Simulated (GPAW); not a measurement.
The system is Hf.

```
Hf
1.0
    -1.80500    1.80500    1.80500
     1.80500   -1.80500    1.80500
     1.80500    1.80500   -1.80500
Hf
1
Cartesian
  0.0000 0.0000 0.0000
```

This isn't the form of Hf at room conditions, which is hcp.

```yaml
Program: GPAW 26.7.0
Task: relaxation of cell and atoms
Functional: PBEsol
Potentials_or_basis: PAW data sets generated in the run's folder for this functional
Cutoff: 600 eV
Basis: pw
k_mesh: 10 × 10 × 10
Occupations: fermi-dirac, width 0.05 eV
Spin: no spin polarisation
```

At the start: pressure -8.7 GPa; volume 23.52 Å³/atom.

**Question.** How do energy, volume and symmetry change on relaxing?

**Answer.** Over 4 steps the energy falls by 61.3 meV/atom and the volume is 21.44 Å³/atom (-8.9 %); space group Im-3m (No. 229, to 0.05 Å).

Step by step:
```
step  energy change (eV)  largest force (eV/Å)  pressure (GPa)  volume (Å³)
   1              0.0000                0.0000           -8.66        23.52
   2             -0.0505                0.0000           -3.91        22.28
   3             -0.0612                0.0000            0.26        21.39
   4             -0.0613                0.0000           -0.01        21.44
```

Final structure:
```cif
data_structure
_symmetry_space_group_name_H-M 'P 1'
_symmetry_Int_Tables_number 1
_cell_length_a 3.0311
_cell_length_b 3.0311
_cell_length_c 3.0311
_cell_angle_alpha 109.471
_cell_angle_beta 109.471
_cell_angle_gamma 109.471
_cell_volume 21.44
loop_
_atom_site_label
_atom_site_type_symbol
_atom_site_fract_x
_atom_site_fract_y
_atom_site_fract_z
_atom_site_occupancy
Hf1 Hf 0.00000 0.00000 0.00000 1
```

Caveat: the real-space grid changes only in steps as the cell moves.

The PBEsol cell relaxation behind this took 46 s on one thread of Arm Neoverse V1. The host was shared with other jobs, which can slow a run.
